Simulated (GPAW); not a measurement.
The system is Li3Sb.

```
CELL_PARAMETERS angstrom
0.00000 3.27246 3.27246
3.27246 0.00000 3.27246
3.27246 3.27246 0.00000
ATOMIC_POSITIONS crystal
Sb 0.00000 0.00000 0.00000
Li 0.25000 0.25000 0.25000
Li 0.75000 0.75000 0.75000
Li 0.50000 0.50000 0.50000
```

The cell comes from a database or a generator and needn't be the stable form of this composition.

* Program: GPAW 26.7.0
* Task: single point
* Functional: PBE
* Potentials or basis: GPAW PAW data sets (gpaw-data 1.2.1)
* Cutoff: 800 eV
* Basis: pw
* k mesh: 7 × 7 × 7
* Occupations: fermi-dirac, width 0.05 eV
* Spin: no spin polarisation

On this cell: pressure 0.2 GPa; largest force zero by symmetry; band gap on the k mesh 0.81 eV, indirect (least direct gap 2.31 eV).

The same run follows on a disturbed copy (atoms moved at random, drawn with an rms of 0.05 Å):

```
Sb Li
1.0
     0.00000    3.27246    3.27246
     3.27246    0.00000    3.27246
     3.27246    3.27246    0.00000
Sb Li
1 3
Direct
  0.00443 0.00935 0.00083
  0.24868 0.26407 0.24020
  0.74295 0.75360 0.75282
  0.50795 0.49083 0.49125
```

Question: What changes?

Answer: The energy moves by +2.6 meV/atom; pressure 0.3 GPa; largest force 0.170 eV/Å; band gap on the k mesh 0.78 eV, indirect (least direct gap 2.28 eV).

Forces in eV/Å, atoms in the order of the input:
```
Sb  -0.035 -0.136 -0.096
Li  -0.008  0.111 -0.029
Li  -0.039  0.050  0.110
Li   0.081 -0.024  0.015
```

Stress tensor (GPa, compression positive):
```
0.33 0.06 0.01
0.06 0.28 0.02
0.01 0.02 0.31
```

Caveats: spin-orbit coupling is left out, which moves the levels of the heavy elements; an odd mesh through Γ misses points on the zone boundary, where band edges often lie.

Of two timed runs behind this (PBE single point; inputs of 4 atoms), the shorter took 22 s of wall time and the longer 2.7 min, on one thread of Arm Neoverse V2. The hosts were shared, so the times are rough.
